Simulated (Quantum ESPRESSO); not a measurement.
# ZrC (Fm-3m) in Quantum ESPRESSO: a series of runs

Aim: see how the results for ZrC move with the level of theory and the settings. Levels: LDA, PBE, PBEsol, WC. Tasks: phonons.

Everything below comes from runs of Quantum ESPRESSO 7.5. Logs are shortened: lines on timing, memory, paths and dates and some standing lists are left out, and cuts for length are marked.

**1. The structure**

It takes space group Fm-3m (No. 225, cubic). The conventional cell has a = 4.730 Å, b = 4.730 Å, c = 4.730 Å, α = 90.00°, β = 90.00°, γ = 90.00°. Around Zr (site symmetry m-3m) lie 6 C at 2.37 Å. Around C (site symmetry m-3m) lie 6 Zr at 2.37 Å.

**2. Phonons, LDA**

File pw.in:

```
&CONTROL
  calculation = 'scf'
  prefix = 'pwscf'
  outdir = './tmp'
  pseudo_dir = './pseudo'
  tprnfor = .true.
  tstress = .true.
  disk_io = 'low'
/
&SYSTEM
  ibrav = 0
  nat = 2
  ntyp = 2
  ecutwfc = 45
  ecutrho = 360
  nbnd = 14
  occupations = 'smearing'
  smearing = 'mv'
  degauss = 0.01469973
/
&ELECTRONS
  conv_thr = 4d-10
  electron_maxstep = 120
  mixing_beta = 0.5
/
ATOMIC_SPECIES
Zr    91.2240 zr_lda_v1.uspp.F.UPF
C     12.0110 c_lda_v1.2.uspp.F.UPF
CELL_PARAMETERS bohr
   0.0000000000    4.4692022847    4.4692022847
   4.4692022847    0.0000000000    4.4692022847
   4.4692022847    4.4692022847    0.0000000000
ATOMIC_POSITIONS bohr
Zr     4.4692022847    4.4692022847    4.4692022847
C      0.0000000000    0.0000000000    0.0000000000
K_POINTS automatic
7 7 7 0 0 0
```

File relax.in:

```
&CONTROL
  calculation = 'vc-relax'
  prefix = 'pwscf'
  outdir = './tmp'
  pseudo_dir = './pseudo'
  tprnfor = .true.
  tstress = .true.
  disk_io = 'low'
  nstep = 40
  forc_conv_thr = 0.0001
  etot_conv_thr = 1d-06
/
&SYSTEM
  ibrav = 0
  nat = 2
  ntyp = 2
  ecutwfc = 45
  ecutrho = 360
  nbnd = 14
  occupations = 'smearing'
  smearing = 'mv'
  degauss = 0.01469973
/
&ELECTRONS
  conv_thr = 4d-10
  electron_maxstep = 120
  mixing_beta = 0.5
/
&IONS
  ion_dynamics = 'bfgs'
/
&CELL
  cell_dynamics = 'bfgs'
  press = 0
  press_conv_thr = 0.2
/
ATOMIC_SPECIES
Zr    91.2240 zr_lda_v1.uspp.F.UPF
C     12.0110 c_lda_v1.2.uspp.F.UPF
CELL_PARAMETERS bohr
   0.0000000000    4.4692022847    4.4692022847
   4.4692022847    0.0000000000    4.4692022847
   4.4692022847    4.4692022847    0.0000000000
ATOMIC_POSITIONS bohr
Zr     4.4692022847    4.4692022847    4.4692022847
C      0.0000000000    0.0000000000    0.0000000000
K_POINTS automatic
7 7 7 0 0 0
```

File scf2.in:

```
&CONTROL
  calculation = 'scf'
  prefix = 'pwscf'
  outdir = './tmp'
  pseudo_dir = './pseudo'
  tprnfor = .true.
  tstress = .true.
  disk_io = 'low'
/
&SYSTEM
  ibrav = 0
  nat = 2
  ntyp = 2
  ecutwfc = 45
  ecutrho = 360
  nbnd = 14
  occupations = 'smearing'
  smearing = 'mv'
  degauss = 0.01469973
/
&ELECTRONS
  conv_thr = 1d-13
  electron_maxstep = 120
  mixing_beta = 0.5
  startingpot = 'file'
  startingwfc = 'file'
/
ATOMIC_SPECIES
Zr    91.2240 zr_lda_v1.uspp.F.UPF
C     12.0110 c_lda_v1.2.uspp.F.UPF
CELL_PARAMETERS bohr
   0.0000000000    4.3856724377    4.3856724377
   4.3856724377    0.0000000000    4.3856724377
   4.3856724377    4.3856724377    0.0000000000
ATOMIC_POSITIONS bohr
Zr     4.3856724377    4.3856724377    4.3856724377
C      0.0000000000    0.0000000000    0.0000000000
K_POINTS automatic
7 7 7 0 0 0
```

File ph.in:

```
phonons of ZrC
&INPUTPH
  prefix = 'pwscf'
  outdir = './tmp'
  tr2_ph = 1d-18
  fildyn = 'dyn'
  niter_ph = 90
  alpha_mix(1) = 0.4
/
0.0000000000 0.0000000000 0.0000000000
```

File dynmat.in:

```
&INPUT
  fildyn = 'dyn'
  asr = 'crystal'
  filout = 'dynmat.disp'
  fileig = 'dynmat.eig'
/
```

Potentials or basis: GBRV 1.5 LDA.

On the command line:

```bash
$ OMP_NUM_THREADS=1 pw.x -in pw.in > pw.out
$ OMP_NUM_THREADS=1 pw.x -in relax.in > relax.out
$ OMP_NUM_THREADS=1 pw.x -in scf2.in > scf2.out
$ OMP_NUM_THREADS=1 ph.x -in ph.in > ph.out
$ OMP_NUM_THREADS=1 dynmat.x -in dynmat.in > dynmat.out
```

pw.out:

```text
This program is part of the open-source Quantum ESPRESSO suite
     for quantum simulation of materials; please cite
[... 9 lines left out ...]
     --------------------
     sticks:   dense  smooth     PW     G-vecs:    dense   smooth      PW
     Sum        1003     499    163                20539     7391    1363

     Using Slab Decomposition

     bravais-lattice index     =            0
     lattice parameter (alat)  =       6.3204  a.u.
     unit-cell volume          =     178.5336 (a.u.)^3
     number of atoms/cell      =            2
     number of atomic types    =            2
     number of electrons       =        16.00
     number of Kohn-Sham states=           14
     kinetic-energy cutoff     =      45.0000  Ry
     charge density cutoff     =     360.0000  Ry
     scf convergence threshold =      4.0E-10
     mixing beta               =       0.5000
     number of iterations used =            8  plain     mixing
     Exchange-correlation= SLA  PZ   NOGX NOGC
                           (   1   1   0   0   0   0   0)

     celldm(1)=   6.320406  celldm(2)=   0.000000  celldm(3)=   0.000000
     celldm(4)=   0.000000  celldm(5)=   0.000000  celldm(6)=   0.000000

     crystal axes: (cart. coord. in units of alat)
               a(1) = (   0.000000   0.707107   0.707107 )
               a(2) = (   0.707107   0.000000   0.707107 )
               a(3) = (   0.707107   0.707107   0.000000 )

     reciprocal axes: (cart. coord. in units 2 pi/alat)
               b(1) = ( -0.707107  0.707107  0.707107 )
               b(2) = (  0.707107 -0.707107  0.707107 )
               b(3) = (  0.707107  0.707107 -0.707107 )

     PseudoPot. # 1 for Zr read from file:
     zr_lda_v1.uspp.F.UPF
     Pseudo is Ultrasoft + core correction, Zval = 12.0
     Generated by new atomic code, or converted to UPF format
     Using radial grid of  887 points,  6 beta functions with:
                l(1) =   0
                l(2) =   0
                l(3) =   1
                l(4) =   1
                l(5) =   2
                l(6) =   2
     Q(r) pseudized with  6 coefficients,  rinner =    1.200   1.200   1.200
                                                       1.200   1.200

     PseudoPot. # 2 for C  read from file:
     c_lda_v1.2.uspp.F.UPF
     Pseudo is Ultrasoft + core correction, Zval =  4.0
     Generated by new atomic code, or converted to UPF format
     Using radial grid of  721 points,  4 beta functions with:
                l(1) =   0
                l(2) =   0
                l(3) =   1
                l(4) =   1
     Q(r) pseudized with  8 coefficients,  rinner =    1.100   1.100   1.100

     atomic species   valence    mass     pseudopotential
     Zr               12.00    91.22400     Zr( 1.00)
     C                 4.00    12.01100     C ( 1.00)

     48 Sym. Ops., with inversion, found

   Cartesian axes

     site n.     atom                  positions (alat units)
         1        Zr     tau(   1) = (   0.7071068   0.7071068   0.7071068  )
         2        C      tau(   2) = (   0.0000000   0.0000000   0.0000000  )

     number of k points=    20  Marzari-Vanderbilt smearing, width (Ry)=  0.0147
                       cart. coord. in units 2pi/alat
        k(    1) = (   0.0000000   0.0000000   0.0000000), wk =   0.0058309
        k(    2) = (   0.1010153   0.1010153  -0.1010153), wk =   0.0466472
        k(    3) = (   0.2020305   0.2020305  -0.2020305), wk =   0.0466472
        k(    4) = (   0.3030458   0.3030458  -0.3030458), wk =   0.0466472
        k(    5) = (   0.2020305  -0.0000000   0.0000000), wk =   0.0349854
        k(    6) = (   0.3030458   0.1010153  -0.1010153), wk =   0.1399417
[... 12 lines left out ...]
        k(   19) = (  -0.1010153  -0.5050763   0.7071068), wk =   0.1399417
        k(   20) = (   0.0000000  -0.4040610   0.6060915), wk =   0.1399417

     Dense  grid:    20539 G-vectors     FFT dimensions: (  40,  40,  40)

     Smooth grid:     7391 G-vectors     FFT dimensions: (  27,  27,  27)

     Initial potential from superposition of free atoms

     starting charge      15.9982, renormalised to      16.0000

     negative rho (up, down):  5.934E-02 0.000E+00
     Starting wfcs are   17 randomized atomic wfcs

     Self-consistent Calculation

     iteration #  1     ecut=    45.00 Ry     beta= 0.50
     Davidson diagonalization with overlap
     ethr =  1.00E-02,  avg # of iterations =  2.4

     negative rho (up, down):  6.066E-02 0.000E+00
[... 85 lines left out ...]
     iteration # 11     ecut=    45.00 Ry     beta= 0.50
     Davidson diagonalization with overlap
     ethr =  1.18E-11,  avg # of iterations =  1.9

     negative rho (up, down):  6.175E-02 0.000E+00

     End of self-consistent calculation

          k = 0.0000 0.0000 0.0000 (   941 PWs)   bands (ev):

   -33.6187 -11.3919 -11.3919 -11.3919   3.3081  15.3459  15.3459  15.3459
    15.4402  15.4402  15.4402  17.1542  17.1542  21.5691

          k = 0.1010 0.1010-0.1010 (   914 PWs)   bands (ev):
[... 11 lines left out ...]
   -33.5287 -12.1618 -11.4645 -11.4645   6.1128   9.4812  11.6321  11.6321
    18.5289  18.5289  18.9198  21.6608  23.9127  23.9127

          k = 0.2020-0.0000 0.0000 (   909 PWs)   bands (ev):

   -33.5952 -11.5416 -11.4433 -11.4433   3.8563  12.6007  14.2588  14.2588
    14.7171  17.3618  17.3618  17.4134  19.6159  23.0662

          k = 0.3030 0.1010-0.1010 (   910 PWs)   bands (ev):
[... 21 lines left out ...]
   -33.5759 -11.7203 -11.5008 -11.4072   4.3773  12.0097  12.6983  13.1408
    16.1530  17.3122  17.5787  18.9288  21.5338  23.4381

          k = 0.4041-0.0000 0.0000 (   894 PWs)   bands (ev):

   -33.5420 -11.8442 -11.5578 -11.5578   4.6646  11.0881  13.5077  14.0620
    14.0620  18.0605  19.3250  19.3250  21.2390  25.7838

          k = 0.5051 0.1010-0.1010 (   906 PWs)   bands (ev):
[... 6 lines left out ...]
   -33.5010 -12.0131 -11.7771 -11.5683   5.3579  10.8839  12.0438  12.5517
    16.3252  19.0287  19.4982  22.0760  22.1374  25.4027

          k = 0.0000-0.4041 0.4041 (   905 PWs)   bands (ev):

   -33.5117 -11.9748 -11.7850 -11.5029   5.6532  10.2957  11.9771  12.0864
    17.9613  18.2588  18.9678  20.7403  24.0701  24.8119

          k = 0.6061-0.0000 0.0000 (   914 PWs)   bands (ev):

   -33.4992 -12.0584 -11.6487 -11.6487   4.5831  12.0290  12.7595  14.3827
    14.3827  18.6663  19.9196  19.9196  22.2703  24.7448

          k =-0.0000-0.6061 0.6061 (   914 PWs)   bands (ev):

   -33.4931 -12.0473 -11.7330 -11.6381   4.7426  12.2022  12.2631  13.7193
    14.8865  19.6455  19.8391  19.9333  22.1280  25.1012

          k = 0.4041 0.2020 0.0000 (   911 PWs)   bands (ev):

   -33.5326 -11.9268 -11.6286 -11.5016   5.1329  10.7617  12.5089  12.5332
    15.9067  18.9374  19.0783  19.9344  22.5358  25.1475

          k =-0.2020-0.4041 0.6061 (   917 PWs)   bands (ev):
[... 6 lines left out ...]
   -33.4979 -12.0059 -11.7297 -11.6467   4.9807  11.7505  12.2595  12.7768
    15.8084  19.1855  19.8934  20.1989  22.3574  25.6638

          k = 0.0000-0.4041 0.6061 (   914 PWs)   bands (ev):

   -33.4951 -11.9079 -11.8782 -11.6302   5.2582  11.3489  12.0877  12.3620
    16.9822  18.1809  19.8329  21.4579  21.6958  27.2328

     the Fermi energy is    14.3700 ev

!    total energy              =    -110.95778328 Ry
     estimated scf accuracy    <          1.3E-11 Ry
     smearing contrib. (-TS)   =      -0.00004727 Ry
     internal energy E=F+TS    =    -110.95773601 Ry

     The total energy is F=E-TS. E is the sum of the following terms:
     one-electron contribution =      -8.54944688 Ry
     hartree contribution      =      12.66339137 Ry
     xc contribution           =     -21.29741885 Ry
     ewald contribution        =     -93.77426165 Ry

     convergence has been achieved in  11 iterations

     negative rho (up, down):  6.175E-02 0.000E+00

     Forces acting on atoms (cartesian axes, Ry/au):

     atom    1 type  1   force =    -0.00000000   -0.00000000    0.00000000
     atom    2 type  2   force =     0.00000000    0.00000000    0.00000000

     Total force =     0.000000     Total SCF correction =     0.000000

     Computing stress (Cartesian axis) and pressure

     negative rho (up, down):  6.175E-02 0.000E+00
          total   stress  (Ry/bohr**3)                   (kbar)     P=     -124.60
  -0.00084704  -0.00000000  -0.00000000         -124.60       -0.00       -0.00
  -0.00000000  -0.00084704  -0.00000000           -0.00     -124.60       -0.00
  -0.00000000  -0.00000000  -0.00084704           -0.00       -0.00     -124.60

=------------------------------------------------------------------------------=
   JOB DONE.
=------------------------------------------------------------------------------=
```

It took 99 s on 1 thread of Arm Neoverse V1, shared host; peak memory 0.11 GiB.

Results:

| Item | Value |
| --- | --- |
| Free energy | -1509.7160 eV |
| Relaxed volume | 12.50 Å³/atom |
| Relaxed cell | a = 3.282 Å, b = 3.282 Å, c = 3.282 Å, α = 60.00°, β = 60.00°, γ = 60.00° |
| Space group after relaxing (to 0.05 Å) | Fm-3m (No. 225) |
| Pressure after relaxing | 0.0 GPa |
| Band gap on the k mesh | none (metal or under the smearing width) |
| Highest phonon frequency at Γ | 427 cm⁻¹ |

Step by step:
```
step  energy change (eV)  largest force (eV/Å)  pressure (GPa)  volume (Å³)
   1              0.0000                0.0000          -12.46        26.46
   2             -0.0580                0.0000            1.90        24.81
   3             -0.0591                0.0000           -0.16        25.02
   4             -0.0591                0.0000            0.00        25.00
```

Final structure:
```
Zr C
1.0
     0.00000    2.32080    2.32080
     2.32080    0.00000    2.32080
     2.32080    2.32080    0.00000
Zr C
1 1
Cartesian
  2.3208 2.3208 2.3208
  0.0000 0.0000 0.0000
```

Levels at points of the mesh, in eV from the Fermi level:
```tsv
k point	band 6	band 7	band 8	band 9	band 10	band 11
(0.00, 0.00, 0.00)	0.98	0.98	0.98	1.08	1.08	1.08
```

Phonon frequencies in cm⁻¹ (negative: imaginary):
| q point | frequencies |
| --- | --- |
| (0.000, 0.000, 0.000) | -9 -9 -9 427 427 427 |

Optical modes at Γ, degenerate ones joined:
```csv
cm⁻¹,components,symmetry,active in
427,3,T1u,IR
```

Caveat: the k mesh is coarse; the mesh is thin for the phonons of a metal.

(Continued in part 2 of 3.)
